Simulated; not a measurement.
S on an O site in TiO2

Computed with a plane-wave PAW code (scalar-relativistic, PAW set soft_2): PBE, no spin polarisation, 420 eV cutoff, k-mesh 2×2×2 shifted by half a step.

The relaxed host crystal (Kohn–Sham gap 2.12 eV):

```yaml
crystal:
  lattice:
    - [-1.89960, 1.89960, 4.84887]
    - [1.89960, -1.89960, 4.84887]
    - [1.89960, 1.89960, -4.84887]
  atoms:
    - { symbol: Ti, position: [0.00000, 0.00000, 0.00000] }
    - { symbol: Ti, position: [0.75000, 0.25000, 0.50000] }
    - { symbol: O, position: [0.95648, 0.45648, 0.50000] }
    - { symbol: O, position: [0.20648, 0.20648, 0.00000] }
    - { symbol: O, position: [0.54352, 0.04352, 0.50000] }
    - { symbol: O, position: [0.79352, 0.79352, 0.00000] }
```

Supercell of 30 atoms, rows of the matrix [[-1,0,-2],[0,-2,-1],[-1,1,1]] times the cell vectors; S on an O site at (0.956, 0.456, 0.500) in fractions of the cell above. Atoms are relaxed at the host's cell.

Distances from the S atom (Å), by shell of the perfect crystal:

```csv
shell,perfect crystal,"relaxed, charge 0"
3 Ti,1.96 (1.95 to 2.00),2.26 (2.24 to 2.31)
2 O,2.47,2.67
4 O,2.82,2.92
```

```csv
charge,gap of the cell on the mesh (eV),carriers
0,1.46,none in the bands
```

On this mesh the host's own supercell has a gap of 2.32 eV.

Formation energy of the neutral defect: 4.58 eV, taking atoms from and to the elements' standard states (no corrections for gases), so it belongs to those chemical potentials alone.

Caveats: semilocal functionals make gaps too small, which shifts levels too; small supercell, so energies and levels can be off by tenths of an eV; the atoms kept the symmetry of the start, so a distorted state could lie lower.

Cost: 4 of the runs behind this (inputs of 6 to 30 atoms) took 1.6 to 44 s of wall time each, on 8 threads of Arm Neoverse V2. Among them: PBE single point (30 atoms), 1.6 s; PBE cell relaxation (6 atoms), 11 s; PBE relaxation (30 atoms), 44 s. Launch command: `dft run input.yaml --threads 8 --pin off --max-ram 16384MiB --backend cpu --events-out ev --progress --plain --runs-dir out`. The times give a sense of scale, and aren't a controlled comparison. The machines were shared with other jobs. The program was a development build.
